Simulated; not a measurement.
BaTe: energy above lowest point and pressure against volume scale

All results are calculated. Free energy against uniform scaling of the volume at fixed shape and fractions; periodic cell, basis, potentials, k mesh and filling as listed.

The cell before it is scaled or strained (space group Pm-3m, No. 221):
```
CELL_PARAMETERS angstrom
4.27660 0.00000 0.00000
0.00000 4.27660 0.00000
0.00000 0.00000 4.27660
ATOMIC_POSITIONS crystal
Ba 0.00000 0.00000 0.00000
Te 0.50000 0.50000 0.50000
```

Settings of every row: functional PBEsol; dispersion D3(BJ)+ATM; potentials PAW; wave cutoff 500 eV; density cutoff 2000 eV; k mesh 5x5x5; k shift 0x0x0; occupations fixed; smearing width 0 eV; spin none.

Limits: minimum outside the range; no spin-orbit coupling, which can matter with elements this heavy; the cell comes from a prototype or a list of computed structures and needn't be the stable phase.

```
row  volume scale  V (Å³/atom)  energy above lowest point (meV/atom)  pressure (GPa)
  1        0.9406       36.785                                     0           -2.41
  2        0.9703       37.947                                  20.7           -3.27
  3             1       39.108                                  47.1           -3.98
  4        1.0297        40.27                                     ?               ?
  5        1.0594       41.431                                 113.1           -5.06
```

Question: what energy above lowest point and pressure should row 4 give?

Worked fit of energy above lowest point. Take u = (V_r/V)^(2/3) − 1 with V_r = 38.528 Å³ an atom, which is twice the finite (Eulerian) strain; such expansions in the strain, on which the Birch-Murnaghan equation of state is built, carry the rest volume and the bulk modulus. The shown rows have u = 0.03134, 0.01018, -0.00991, -0.04728. Least squares give energy above lowest point = 33.28 − 1311.9 × u + 7963 × u² meV/atom; a straight line predicts inner rows, each left out in turn, worse (root mean square 7.7 against 0.097 meV/atom). The rows lie off it by 0.0, -0.1, 0.0, 0.0. The withheld row has u = -0.02905, so the fit gives 33.28 − 1311.9 × (-0.02905) + 7963 × (-0.02905)² = 78.1 meV/atom.

The calculation gave 78.1 meV/atom. The fit meets it to the printed digit.

Worked fit of pressure. Take u = (V_r/V)^(2/3) − 1 with V_r = 38.528 Å³ an atom, which is twice the finite (Eulerian) strain; such expansions in the strain, on which the Birch-Murnaghan equation of state is built, carry the rest volume and the bulk modulus. The shown rows have u = 0.03134, 0.01018, -0.00991, -0.04728. Least squares give pressure = −3.641 + 35.57 × u + 117.8 × u² GPa; a straight line predicts inner rows, each left out in turn, worse (root mean square 0.11 against 0.0058 GPa). All shown rows lie on it to the printed digit. The withheld row has u = -0.02905, so the fit gives −3.641 + 35.57 × (-0.02905) + 117.8 × (-0.02905)² = -4.57 GPa.

The calculation gave -4.57 GPa. The fit meets it to the printed digit.

Cost: 5 timed runs behind this (inputs of 2 atoms) took 0.99 to 1.2 s of wall time each (median 1.1 s), on one thread of Arm Neoverse V1. The hosts were shared with other jobs. The program was a development build.
